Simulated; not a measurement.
## Run, SrAgAs

input.yaml

```yaml
crystal:
  lattice:
    - [4.518623, 0.0, 0.0]
    - [-2.259312, 3.913243, 0.0]
    - [0.0, 0.0, 8.272004]
  atoms:
    - { symbol: Sr, position: [0.0, 0.0, 0.0] }
    - { symbol: Sr, position: [0.0, 0.0, 0.5] }
    - { symbol: Ag, position: [0.3333, 0.6667, 0.75] }
    - { symbol: Ag, position: [0.6666, 0.3333, 0.25] }
    - { symbol: As, position: [0.3333, 0.6667, 0.25] }
    - { symbol: As, position: [0.6666, 0.3333, 0.75] }
  symmetry: { tolerance: 0.0003 }
kpoints:
  mp_grid: { grid: [7, 7, 3], shift: [0, 0, 0] }
  band_path:
    path:
      - [0.0, 0.0, 0.0]
      - [0.49999997, 4.0e-08, 0.0]
      - [0.33333331, 0.3333334, 0.0]
      - [0.0, 0.0, 0.0]
      - [0.0, 0.0, 0.5]
      - [0.49999997, 4.0e-08, 0.5]
      - [0.33333331, 0.3333334, 0.5]
      - [0.0, 0.0, 0.5]
      - [0.49999997, 4.0e-08, 0.5]
      - [0.49999997, 4.0e-08, 0.0]
      - [0.33333331, 0.3333334, 0.5]
    npoints: 6
magnetization:
  noncollinear: true
  spin_orbit: true
scf:
  occupations: { method: fermi_dirac, width: 0.0191 }
  lower_state_search: "off"
  max_iter: 200
hamiltonian:
  pseudopotentials: { kind: paw_fr }
  xc: pbe
basis:
  ecutwfc: 420
  fft_grid_basis: typed
output:
  forces: true
  stress: true
  eigenvalues: true
  bader: true
  populations: true
  elf: true
  write_potential: true
  volumetric_format: npy
  dos:
    e_range: [-12, 8]
    de: 0.05
    projected: { site_lists: { Ag: [Ag], As: [As], Sr: [Sr] } }
    method: { smearing: { sigma: 0.1, scheme: gaussian } }
checkpoint:
  read: saved_state
```

The run starts from an earlier solution of this cell. The state carries no moments; the state need not be the lowest.

Excerpt of what it printed:

```
Magnetization: |M| = 0.0000 μB,  M = (+0.0000, +0.0000, +0.0000) μB
Absolute magnetization: 0.0000 μB (∫|m|)
  site 0: m = (+0.0000, +0.0000, +0.0000) μB, |m| = 0.0000 μB  (R = 1.37 Å)
  site 1: m = (+0.0000, +0.0000, +0.0000) μB, |m| = 0.0000 μB  (R = 1.37 Å)
  site 2: m = (+0.0000, +0.0000, +0.0000) μB, |m| = 0.0000 μB  (R = 1.08 Å)
  site 3: m = (+0.0000, +0.0000, +0.0000) μB, |m| = 0.0000 μB  (R = 1.08 Å)
  site 4: m = (+0.0000, +0.0000, +0.0000) μB, |m| = 0.0000 μB  (R = 1.08 Å)
  site 5: m = (+0.0000, +0.0000, +0.0000) μB, |m| = 0.0000 μB  (R = 1.08 Å)
Free energy (F): -31992.7389 eV
Harris-Foulkes:  -31992.7389 eV  (|F-HF|=5.60e-9)
Internal energy: -31992.7388 eV  (E = F + TS)
E sigma→0 (E₀):  -31992.7389 eV
Entropy (-TS):   -0.0001 eV (-0.021 meV/atom)
Fermi energy:    11.4813 eV
--- Per-component energies (eV) ---
  E_band       = -1285.0833
  E_kinetic    = 1755.1502
  E_local      = -11189.0958  (includes V_loc(G=0)·N_el)
  E_nonlocal   = -780.8402
  E_hartree    = 5163.2493
  E_xc         = -877.4166
  E_vxc        = -956.0873  (∫ρ·V_xc dr)
  E_paw        = -16869.1567  (= ΣΔE_a)
  E_vpaw       = -440.7193  (= ΣTr[D̂ρ^β])
  E_aug_tail   = 0.0006  (compensation charges beyond the density's cutoff)
  E_ewald      = -9194.6297
  E_smearing   = -0.0001  (= −TS)
--- Forces (eV/Å), atoms counted from 1 ---
  atom   1  Sr     0.0000     0.0000     0.0000
  atom   2  Sr     0.0000     0.0000     0.0000
  atom   3  Ag     0.0000     0.0000     0.0000
  atom   4  Ag     0.0000     0.0000     0.0000
  atom   5  As     0.0000     0.0000     0.0000
  atom   6  As     0.0000     0.0000     0.0000
--- Stress (GPa, compression-positive) ---
        2.3904       0.0000       0.0000
        0.0000       2.3904       0.0000
        0.0000       0.0000       2.0772
  P = ⅓ Tr σ = 2.2860 GPa (22.860 kbar)
--- Löwdin populations: 6 sites ---
  site symbol       q [e]
     0     Sr      8.4825
     1     Sr      8.4825
     2     Ag     18.6778
     3     Ag     18.6778
     4     As     16.4134
     5     As     16.4134
  spilling = 0.0097 (of n_electrons = 88.0000)
--- Bader charges: 6 sites ---
  site symbol  charge [e]  shift [e]  m_x [muB]  m_y [muB]  m_z [muB]
     0     Sr      1.3832     0.0000     0.0000     0.0000     0.0000
     1     Sr      1.3832     0.0000     0.0000     0.0000     0.0000
     2     Ag     -0.3190     0.0011     0.0000     0.0000     0.0000
     3     Ag     -0.3190     0.0011     0.0000     0.0000     0.0000
     4     As     -1.0642     0.0011     0.0000     0.0000     0.0000
     5     As     -1.0642     0.0011     0.0000     0.0000     0.0000
```

Origin: a database entry at a rescaled volume.

Run time: the run behind this (6 atoms in its input) needed 2.5 min of wall time on 2 threads (processor not recorded). The program was a development build.
